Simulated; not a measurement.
The system is VSb2.

```
CELL_PARAMETERS angstrom
-3.27690 3.27690 2.81830
3.27690 -3.27690 2.81830
3.27690 3.27690 -2.81830
ATOMIC_POSITIONS crystal
Sb 0.84432 0.65568 0.50000
Sb 0.34432 0.84432 0.18864
Sb 0.15568 0.34432 0.50000
Sb 0.65568 0.15568 0.81136
V 0.75000 0.75000 0.00000
V 0.25000 0.25000 0.00000
```

* Program: an electronic-structure code
* Task: single point
* Functional: PBE
* Potentials or basis: built-in PAW
* Cutoff: 420 eV (not typed: the program's choice for these potentials)
* k mesh: 6 × 6 × 6
* Occupations: fermi-dirac, width 0.05 eV
* Spin: collinear spin, ferromagnetic start
* Starting moments: [0.0, 0.0, 0.0, 0.0, 2.0, 2.0] μB

On this cell: pressure 1.0 GPa; largest force 0.146 eV/Å; net moment 0.00 μB per cell; band gap on the k mesh none (metal or under the smearing width).

The same run follows on a disturbed copy (atoms moved at random, drawn with an rms of 0.05 Å):

```
Sb V
1.0
    -3.27690    3.27690    2.81830
     3.27690   -3.27690    2.81830
     3.27690    3.27690   -2.81830
Sb V
4 2
Direct
  0.84506 0.65746 0.49960
  0.35646 0.84701 0.20089
  0.16234 0.34832 0.50016
  0.65984 0.15938 0.80678
  0.74740 0.75228 0.99826
  0.24892 0.25156 0.00272
```

Task: What does the disturbed cell give?

Result: The energy (extrapolated to zero smearing) moves by +8.6 meV/atom; pressure 1.2 GPa; largest force 0.903 eV/Å; net moment 0.01 μB per cell; band gap on the k mesh none (metal or under the smearing width).

Forces on the atoms (eV/Å):
```
Sb   0.052  0.050  0.055
Sb  -0.331 -0.839  0.024
Sb   0.026  0.010 -0.129
Sb   0.558  0.431 -0.108
V   -0.072  0.277  0.109
V   -0.232  0.072  0.048
```

Stress tensor (GPa, compression positive):
```
 2.02  0.55 -0.10
 0.55  1.95  0.00
-0.10  0.00 -0.34
```

Caveats: the starting moments weren't kept.

Cost: of two timed runs behind this (PBE single point; inputs of 6 atoms), the shorter needed 33 s of wall time and the longer 3.5 min, on 2 threads of Arm Neoverse V1. Launch command: `dft run input.yaml --threads 2 --pin off --max-ram 5120MiB --backend cpu --events-out ev --progress --plain --runs-dir out`. The hosts were shared with other jobs. The program was a development build.
